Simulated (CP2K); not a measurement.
Runs of CP2K 2026.2 on HfTe2. Symmetry: P-3m1, No. 164, trigonal system. Conventional cell: a = 3.992 Å, b = 3.992 Å, c = 7.032 Å, α = 90.00°, β = 90.00°, γ = 120.00°. Around Hf (site symmetry -3m) lie 6 Te at 2.89 Å. Te (site symmetry 3m) has 3 Hf at 2.89 Å as nearest neighbours. The cell is a database's computed one.

| potentials or basis | ADDED_MOS | gap on the mesh (eV) | pressure (GPa) | largest force (eV/Å) |
| --- | --- | --- | --- | --- |
| GTH_POTENTIALS Hf GTH-PBE-q12, Te GTH-PBE-q6; SZV-MOLOPT-SR-GTH basis | [6] | none | 1.4 | 0.22 |
| GTH_POTENTIALS Hf GTH-PBE-q12, Te GTH-PBE-q6; DZVP-MOLOPT-SR-GTH basis | [15] | none | 0.8 | 0.26 |
| GTH_POTENTIALS Hf GTH-PBE-q12, Te GTH-PBE-q6; TZVP-MOLOPT-SR-GTH basis | [15] | none | 0.6 | (b) |
| POTENTIAL_UZH Hf GTH-PBE-q12, Te GTH-PBE-q6; TZVP-MOLOPT-PBE-GTH basis | [15] | none | 0.8 | 0.24 |
| POTENTIAL_UZH Hf GTH-PBE-q12, Te GTH-PBE-q6; ccGRB-D basis | [15] | none | 1.2 | 0.34 |
| POTENTIAL_UZH Hf GTH-PBE-q12, Te GTH-PBE-q6; DZVP-MOLOPT-PBE-GTH basis | [15] | none | 0.9 | 0.23 |
| POTENTIAL_UZH Hf GTH-PBE-q12, Te GTH-PBE-q6; TZV2P-MOLOPT-PBE-GTH basis | [15] | none | (a) | 0.21 |

Alike in all rows: task single point; level PBE; no spin polarisation; cell as given; k mesh 8 × 8 × 4; smearing fermi-dirac 0.05 eV.

Q: Fill in the values left out.

A: (a) 0.7; (b) 0.20.

Caveats: this functional lacks dispersion, which binds the layers, so the pressure and a relaxed spacing across them are unreliable; the basis of atomic orbitals isn't converged, which shifts pressures, moduli and gaps; a minimal basis gives rough bond lengths, pressures and levels (some runs).

A k mesh can miss the band edges, and the runs leave out spin-orbit coupling on Hf, Te.

A gap of «none» marks a metal or a gap under the smearing width.

Run times: 7 timed runs behind this (PBE single point; inputs of 3 atoms) needed 9.4 to 37 s of wall time each (median 20 s), on one thread of Arm Neoverse V2. Launch command: `OMP_NUM_THREADS=1 cp2k.psmp -i hfte2_scf.inp -o hfte2_scf.out`. The hosts were shared, so the times are rough.
